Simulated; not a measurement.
**KScO2: how settings move the results**

One table from this session's results is given with a row withheld; the runs are named, their logs left out.

Method: DFT PBEsol, scalar-relativistic, plane waves, PAW.

### The starting structure

It takes space group R-3m (No. 166, trigonal). The conventional cell has a = 3.221 Å, b = 3.221 Å, c = 18.323 Å, α = 90.00°, β = 90.00°, γ = 120.00°. K (site symmetry -3m) has 6 O at 2.70 Å as nearest neighbours. Around Sc (site symmetry -3m) lie 6 O at 2.16 Å. O (site symmetry 3m) is surrounded by 3 Sc at 2.16 Å and 3 K at 2.70 Å.

As a file:

```cif
data_structure
_symmetry_space_group_name_H-M 'R-3m:H'
_symmetry_Int_Tables_number 166
_cell_length_a 3.2212
_cell_length_b 3.2212
_cell_length_c 18.3234
_cell_angle_alpha 90.000
_cell_angle_beta 90.000
_cell_angle_gamma 120.000
_cell_volume 164.66
loop_
_atom_site_label
_atom_site_type_symbol
_atom_site_symmetry_multiplicity
_atom_site_Wyckoff_symbol
_atom_site_fract_x
_atom_site_fract_y
_atom_site_fract_z
_atom_site_occupancy
K1 K 3 a 0.00000 0.00000 0.00000 1
Sc1 Sc 3 b 0.66667 0.33333 0.83333 1
O1 O 6 c 0.00000 0.00000 0.77383 1
```

The structure comes from the Materials Project (structure only); it is used as listed.

The first run:

File input.yaml:

```yaml
crystal:
  lattice:
    - [1.6106128469, 0.9298877607, 6.107812312]
    - [-1.6106128469, 0.9298877607, 6.107812312]
    - [0.0, -1.8597755215, 6.107812312]
  atoms:
    - { symbol: K, position: [0.0, 0.0, 0.0] }
    - { symbol: Sc, position: [0.5, 0.5, 0.5] }
    - { symbol: O, position: [0.77382971, 0.77382971, 0.77382971] }
    - { symbol: O, position: [0.22617029, 0.22617029, 0.22617029] }
basis:
  ecutwfc: 420
kpoints:
  mp_grid: { grid: [6, 6, 6] }
hamiltonian:
  xc: pbesol
scf:
  occupations: { method: gaussian, width: 0.1 }
output:
  forces: true
  stress: true
  eigenvalues: true
```

Steps of the session up to this table: Probe: one point at the start; The base run; Plane-wave cutoff set to 250 eV; Plane-wave cutoff set to 300 eV; Plane-wave cutoff: 350 eV; Plane-wave cutoff set to 500 eV.

One table of the session follows, with a row left open; its other results are not shown here.

| cutoff (eV) | ΔE (meV/atom) | pressure (GPa) | largest change of a force component (eV/Å) | gap on the mesh (eV) |
| --- | --- | --- | --- | --- |
| 250 | 1047 | -3.84 | 0.248 | 3.523 |
| 300 | 247 | -2.47 | 0.043 | 3.637 |
| 350 | 48.5 | -2.55 | 0.007 | 3.648 |
| 420 | ? | ? | ? | ? |
| 500 | 0.00 | -2.57 | 0.000 | 3.648 |

**Question.** Estimate the row for cutoff (eV) = 420.

Worked estimate for «ΔE (meV/atom)». A straight line through the neighbours (350, 48.5) and (500, 0.00) gives 48.5 + (0.00 − 48.5) × (420 − 350) / (500 − 350) = 25.87; a parabola fitted to 3 rows on both sides gives -76.24.

As computed: ΔE (meV/atom): 2.91; pressure (GPa): -2.57; largest change of a force component (eV/Å): 0.001; gap on the mesh (eV): 3.647. In «ΔE (meV/atom)» the line misses by +22.96 and the parabola by -79.15. Between these rows the values bend or scatter more than so simple an estimate can follow.

Limits of these values: The last step in the plane-wave cutoff still changes the energy by 2.91 meV/atom: the series is not settled to 1 meV/atom. Warnings in the runs' records: cutoff below recommended.

Cost: 7 of the runs behind this (PBEsol single point; inputs of 4 atoms) needed 1.6 to 12 s of wall time each (median 2.2 s), on 2 threads (processor not recorded). The program was a development build.
